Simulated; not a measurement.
Relax this structure to zero stress and force, keeping its symmetry:

Space group C2/m (No. 12). a = 9.146 Å, b = 3.327 Å, c = 7.765 Å, α = 90.00°, β = 119.18°, γ = 90.00°
| atom | site | symmetry | x | y | z |
| --- | --- | --- | --- | --- | --- |
| Mo | 4i | m | 0.8469 | 0.5000 | 0.2988 |
| As | 4i | m | 0.6465 | 0.0000 | 0.0325 |
| As | 4i | m | 0.9026 | 0.0000 | 0.6064 |

The calculation used an electronic-structure code, DFT LDA, scalar-relativistic, plane waves, PAW.

Cutoff 420 eV; k points 12×12×6 on the computed 6-atom cell (Γ-centred); Gaussian smearing, width 0.10 eV; no spin polarisation.

Problem. What does it relax to?

Solution. The volume falls by 0.92 Å³/atom to 16.27 Å³/atom, and the energy falls by 24.4 meV/atom. Final structure:
```yaml
crystal:
  lattice:
    - [4.49100, -1.63065, 0.01474]
    - [4.49100, 1.63065, 0.01474]
    - [-3.74049, 0.00000, 6.65270]
  atoms:
    - { symbol: Mo, position: [0.34663, 0.34663, 0.29892] }
    - { symbol: Mo, position: [0.65337, 0.65337, 0.70108] }
    - { symbol: As, position: [0.64594, 0.64594, 0.03228] }
    - { symbol: As, position: [0.35406, 0.35406, 0.96772] }
    - { symbol: As, position: [0.90211, 0.90211, 0.60692] }
    - { symbol: As, position: [0.09789, 0.09789, 0.39308] }
```

Cost: 1 run of about 9.8 core-minutes, on Arm Neoverse V2 (shared hosts).